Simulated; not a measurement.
BaPbO3 under changes of volume

One of the cells (16.602 Å³/atom); the others are scaled copies at fixed shape and fractional positions:

```
Pb Ba O
1.0
     4.36222    0.00000    0.00000
     0.00000    4.36222    0.00000
     0.00000    0.00000    4.36222
Pb Ba O
1 1 3
Direct
  0.00000 0.00000 0.00000
  0.50000 0.50000 0.50000
  0.50000 0.00000 0.00000
  0.00000 0.00000 0.50000
  0.00000 0.50000 0.00000
```

The cell comes from a database or a generator and needn't be the stable form of this composition.

| Item | Value |
| --- | --- |
| Program | unnamed code |
| Functional | PBEsol |
| Potentials or basis | built-in PAW |
| Cutoff | 420 eV (not typed: the program's choice for these potentials) |
| k mesh | 6 × 6 × 6 |
| Occupations | fermi-dirac, width 0.05 eV |
| Spin | no spin polarisation |

| volume (Å³/atom) | energy over the lowest point (meV/atom) | pressure (GPa) |
| --- | --- | --- |
| 15.606 | 0.00 | 0.7 |
| 15.938 | 1.28 | -1.7 |
| 16.270 | 7.07 | -3.7 |
| 16.602 | 16.78 | -5.5 |
| 16.934 | 29.76 | -7.0 |
| 17.266 | 45.84 | -8.4 |
| 17.598 | ? | ? |

What does the run at 17.598 Å³/atom give?

Energy over the lowest point 64.69 meV/atom; pressure -9.7 GPa.

Worked out: A Birch-Murnaghan fit of order 3 (a polynomial in V^(-2/3)) to the other rows has its minimum at 15.68 Å³/atom with B0 = V·E''(V) = 113 GPa and B' = 5.4. It gives 64.42 meV/atom at 17.598 Å³/atom, against the run's 64.69, and -dE/dV = -9.5 GPa, against -9.7.

Energies are extrapolated to zero smearing.

Caveats: the PAW data sets come from PBE, with cores solved anew for the run's functional, which leaves a small shift of forces and pressure.

Time and hardware: 7 timed runs behind this (PBEsol single point; inputs of 5 atoms) took 3.7 to 4.9 s of wall time each (median 4.3 s), on one thread of Intel Xeon at 2.3 GHz. Launch command: `dft run input.yaml --threads 1 --pin off --max-ram 3584MiB --backend cpu --events-out ev --progress --plain --runs-dir out`. The hosts were shared, and the program was a development build.
